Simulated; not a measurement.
# MnI2: the effect of functional

The system is MnI2.

```
I Mn
1.0
     4.24159    0.00000    0.00000
    -2.12079    3.67332    0.00000
     0.00000    0.00000    6.95376
I Mn
2 1
Direct
  0.66667 0.33333 0.75000
  0.33333 0.66667 0.25000
  0.00000 0.00000 0.00000
```

The cell isn't the ideal one: volume scaled by 1.06.

Alike in all runs:

* Program: an electronic-structure code
* Task: single point
* Potentials or basis: all-electron LAPW, scalar-relativistic
* Basis error allowed: 0.002 eV/atom
* k mesh: 7 × 7 × 4
* Occupations: fermi-dirac, width 0.05 eV
* Spin: collinear spin, ferromagnetic start
* Starting moments: [0.0, 0.0, 4.0] μB

One run gave: gap on the mesh 1.06 eV; pressure -5.1 GPa; largest force 0.86 eV/Å. Which functional did it use?
A. LDA
B. PBEsol
C. r2SCAN

A.

| functional | cutoff | gap on the mesh (eV) | pressure (GPa) | largest force (eV/Å) |
| --- | --- | --- | --- | --- |
| LDA | 181 eV (chosen from the basis error) | 1.06 | -5.1 | 0.86 |
| PBEsol | 180 eV (chosen from the basis error) | 1.30 | -3.8 | 0.74 |
| r2SCAN | 180 eV (chosen from the basis error) | 2.31 | -2.2 | 0.60 |

Caveats: spin-orbit coupling is left out, which moves the levels of the heavy elements; an odd mesh through Γ misses points on the zone boundary, where band edges often lie; the cell's inner coordinates are idealised or old, which leaves forces on the atoms; this functional lacks dispersion, which binds the layers, so the pressure and a relaxed spacing across them are unreliable (some runs).

Wall-clock times with 3 atoms in the input: PBEsol single point, 13 s; LDA single point, 14 s; r2SCAN single point, 19 s. They ran on 4 threads of Intel Xeon Platinum 8259CL (Skylake/Cascade Lake). Launch command: `dft run input.yaml --threads 4 --pin off --max-ram 12288MiB --backend cpu --events-out ev --progress --plain --runs-dir out`. This isn't a like-for-like benchmark. The hosts were shared with other jobs. The program was a development build.
